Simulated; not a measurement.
# Relaxation of HfS3

All numbers below come from DFT PBEsol, scalar-relativistic, plane waves, PAW. Settings: 420 eV cutoff, 6×8×4 k-mesh, Gaussian smearing of 0.02 eV, no spin polarisation.

What was changed: relaxed at 1 GPa.

Spin–orbit coupling is left out, which can shift energies with elements as heavy as these.

Command:

```bash
dft run input.yaml --threads 2 --pin off --max-ram 5120MiB --backend cpu --events-out ev --progress --plain --runs-dir out
```

Input:

```yaml
crystal:
  lattice:
    - [5.0225289708, 0.0, 0.0177021453]
    - [0.0, 3.5563847141, 0.0]
    - [-1.1483562415, 0.0, 8.9765878201]
  atoms:
    - { symbol: Hf, position: [0.2838760714, 0.75, 0.6526329071] }
    - { symbol: Hf, position: [0.7161239286, 0.25, 0.3473670929] }
    - { symbol: S, position: [0.8856723962, 0.75, 0.1765573113] }
    - { symbol: S, position: [0.1143276038, 0.25, 0.8234426887] }
    - { symbol: S, position: [0.2381557406, 0.25, 0.4466707263] }
    - { symbol: S, position: [0.7618442594, 0.75, 0.5533292737] }
    - { symbol: S, position: [0.5294644612, 0.25, 0.8237465067] }
    - { symbol: S, position: [0.4705355388, 0.75, 0.1762534933] }
basis:
  ecutwfc: 420
kpoints:
  mp_grid: { grid: [6, 8, 4] }
hamiltonian:
  xc: pbesol
scf:
  occupations: { method: gaussian, width: 0.02 }
output:
  forces: true
  stress: true
  eigenvalues: true
relax:
  adjacent_minimum: "off"
  f_tol: 0.008
  max_steps: 50
  cell: { stress_tol: 0.08, p_target: 1.0 }
```

F is the free energy. Steps run on the plane waves of an earlier cell, but the last one, and at times one on the way, on a freshly chosen basis, so a repeated geometry can differ a little in energy. The relaxation lowers the enthalpy F + PV at the target pressure, so F itself can rise.

At step 2 F + PV rises: a step can overshoot before the optimiser corrects it.

Steps:

| step | F − F(1) (eV) | largest force component (eV/Å) | V (Å³/atom) | P (GPa) |
| --- | --- | --- | --- | --- |
| 1 | 0.0000 | 0.125 | 20.052 | 1.04 |
| 2 | 0.0595 | 0.252 | 19.238 | 0.91 |
| 3 | 0.0039 | 0.069 | 19.743 | 0.98 |
| 4 | 0.0100 | 0.079 | 19.584 | 0.98 |
| 5 | 0.0090 | 0.016 | 19.592 | 0.94 |
| 6 | 0.0103 | 0.027 | 19.566 | 1.10 |
| 7 | 0.0094 | 0.000 | 19.582 | 1.00 |
| 8 | 0.0098 | 0.000 | 19.582 | 1.00 |

Relaxed structure:

```
CELL_PARAMETERS angstrom
5.00886 0.00000 0.01655
0.00000 3.55530 0.00000
-1.14664 0.00000 8.79307
ATOMIC_POSITIONS crystal
Hf 0.28477 0.75000 0.65625
Hf 0.71523 0.25000 0.34375
S 0.88279 0.75000 0.16777
S 0.11721 0.25000 0.83223
S 0.23764 0.25000 0.44525
S 0.76236 0.75000 0.55475
S 0.53432 0.25000 0.82991
S 0.46568 0.75000 0.17009
```

It takes space group P2_1/m (No. 11, monoclinic). The conventional cell has a = 5.009 Å, b = 3.555 Å, c = 8.868 Å, α = 90.00°, β = 97.24°, γ = 90.00°. Hf (site symmetry m) has 8 S at 2.57 to 2.66 Å as nearest neighbours. S (site symmetry m) is surrounded by 1 S at 2.09 Å. Around S (site symmetry m) lie 4 Hf at 2.57 to 2.66 Å. S (site symmetry m) is surrounded by 1 S at 2.09 Å.

The run converged. It took 2.5 min on 2 threads of Intel(R) Xeon(R) Platinum 8488C (Sapphire Rapids), with other jobs on the host, peak memory 0.79 GiB.